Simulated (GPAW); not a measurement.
Crystal: TiO.

```xyz
2
Lattice="3.0310 0.0000 0.0000 -1.5155 2.6249 0.0000 0.0000 0.0000 3.2377" Properties=species:S:1:pos:R:3 pbc="T T T"
Ti    1.5155    0.8750    0.0000
O     0.0000    0.0000    1.6188
```

Base run:

- Program: GPAW 26.7.0
- Functional: PBEsol
- Potentials or basis: PAW data sets generated in the run's folder for this functional
- Cutoff: 800 eV
- Basis: pw
- k mesh: 10 × 10 × 8
- Occupations: fermi-dirac, width 0.05 eV
- Spin: no spin polarisation

Its results: band gap on the k mesh none (metal or under the smearing width); pressure -40.3 GPa.

Task: The run is repeated on the same cell with these changes: k mesh from 10 × 10 × 8 to 8 × 8 × 7. What comes out?

Result: Band gap on the k mesh 0.13 eV, direct; pressure -40.3 GPa.

Caveats: the pressure on the cell as given is tens of GPa; semilocal functionals often make such compounds metallic where correlation or magnetic order opens a gap, which also shifts bond lengths (some runs); the mesh misses the band edges, which the band path finds closer together (some runs).

Wall-clock times with 2 atoms in the input: PBEsol single point, 32 s; PBEsol band structure, 41 s. They ran on one thread of Arm Neoverse V1. Each time covers all that its run computed. The hosts were shared with other jobs, which can slow a run.
